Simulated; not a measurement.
The system is TlCl.

```
Tl Cl
1.0
     3.83400    0.00000    0.00000
     0.00000    3.83400    0.00000
     0.00000    0.00000    3.83400
Tl Cl
1 1
Direct
  0.00000 0.00000 0.00000
  0.50000 0.50000 0.50000
```

| Item | Value |
| --- | --- |
| Program | unnamed code |
| Task | relaxation of cell and atoms |
| Functional | RPBE |
| Potentials or basis | built-in PAW |
| Cutoff | 420 eV (not typed: the program's choice for these potentials) |
| k mesh | 7 × 7 × 7 |
| Occupations | fermi-dirac, width 0.05 eV |
| Spin | no spin polarisation |

At the start: volume 28.18 Å³/atom.

Problem. How do energy, volume and symmetry change on relaxing?

Solution. It ends after 5 steps and the volume is 33.11 Å³/atom (+17.5 %); space group Pm-3m (No. 221, to 0.05 Å).

Step by step:
| step | energy change (eV) | largest force (eV/Å) | volume (Å³) |
| --- | --- | --- | --- |
| 1 | 0.0000 | 0.0000 | 56.36 |
| 2 | -0.0712 | 0.0000 | 61.21 |
| 3 | -0.0894 | 0.0000 | 64.83 |
| 4 | -0.0906 | 0.0000 | 66.22 |
| 5 | -0.0916 | 0.0000 | 66.22 |

Final structure:
```xyz
2
Lattice="4.0458 0.0000 0.0000 0.0000 4.0458 0.0000 0.0000 0.0000 4.0458" Properties=species:S:1:pos:R:3 pbc="T T T"
Tl    0.0000    0.0000    0.0000
Cl    2.0229    2.0229    2.0229
```

Caveat: the volume moved by over 15 %; the plane-wave basis is chosen anew once the cell has moved, so the energies of steps on either side of that aren't comparable; the volume moved by +18 % from the deposited cell, more than functionals usually miss; the PAW data sets come from PBE, with cores solved anew for the run's functional, which leaves a small shift of forces and pressure.

Time and hardware: the RPBE cell relaxation behind this (2 atoms in its input) took 5.1 s of wall time on 2 threads of Intel Xeon at 2.5 GHz (Skylake/Cascade Lake), with a peak memory of 0.35 GiB. The command was `dft run input.yaml --threads 2 --pin off --max-ram 5632MiB --backend cpu --events-out ev --progress --plain --runs-dir out`. The host was shared, and the program was a development build.
